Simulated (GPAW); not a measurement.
**Al: relaxation of cell and atoms with PBEsol+D3(BJ)+ATM**

Crystal: Al.

```
CELL_PARAMETERS angstrom
2.81246 0.00000 0.00000
-1.40623 2.43566 0.00000
0.00000 0.00000 4.86685
ATOMIC_POSITIONS crystal
Al 0.33333 0.66667 0.25000
Al 0.66667 0.33333 0.75000
```

This isn't the form of Al at room conditions, which is fcc.

```
Program             : GPAW 26.7.0
Task                : relaxation of cell and atoms
Functional          : PBEsol
Dispersion          : D3(BJ)+ATM
Potentials or basis : PAW data sets generated in the run's folder for this functional
Cutoff              : 600 eV
Basis               : pw
k mesh              : 11 × 11 × 6
Occupations         : fermi-dirac, width 0.05 eV
Spin                : no spin polarisation
Maxiter             : 150
Optimizer           : BFGS
Fmax                : 0.02 eV/Å
Max steps           : 60
Convergence         : density=1e-05 forces=0.0001
```

```
Relaxed volume                         : 15.79 Å³/atom
Relaxed cell                           : a = 2.805 Å, b = 2.805 Å, c = 4.636 Å, α = 90.00°, β = 90.00°, γ = 120.00°
Space group after relaxing (to 0.05 Å) : P6_3/mmc (No. 194)
Energy gained by relaxing              : 21.9 meV/atom
Ionic steps                            : 6
Pressure after relaxing                : 0.0 GPa
Band gap on the k mesh                 : none (metal or under the smearing width)
Dispersion energy per atom             : -0.314 eV
```

Step by step:
```
step  energy change (eV)  largest force (eV/Å)  pressure (GPa)  volume (Å³)
   1              0.0000                0.0000           -3.96        33.34
   2             -0.0089                0.0000           -3.38        33.05
   3             -0.0378                0.0000            1.16        31.19
   4             -0.0396                0.0000            1.09        31.21
   5             -0.0435                0.0000           -0.05        31.59
   6             -0.0438                0.0000           -0.04        31.58
```

Final structure:
```yaml
crystal:
  lattice:
    - [2.80466, 0.00000, 0.00000]
    - [-1.40233, 2.42890, 0.00000]
    - [0.00000, 0.00000, 4.63598]
  atoms:
    - { symbol: Al, position: [0.33333, 0.66667, 0.25000] }
    - { symbol: Al, position: [0.66667, 0.33333, 0.75000] }
```

Levels at points of the mesh, in eV from the Fermi level:
| k point | band 1 | band 2 | band 3 | band 4 | band 5 | band 6 |
| --- | --- | --- | --- | --- | --- | --- |
| (0.00, 0.00, 0.00) | -11.46 | -4.86 | -4.61 | 11.12 | 11.12 | 11.36 |
| (0.00, 0.00, 0.50) | -9.75 | -9.75 | 3.28 | 3.28 | 12.23 | 12.23 |

Run time: 36 s on 1 thread of Intel(R) Xeon(R) 6975P-C (Granite Rapids) (shared host), peak memory 0.23 GiB.

Caveat: the real-space grid changes only in steps as the cell moves; pairwise dispersion overbinds metals, which lowers pressure and volume.
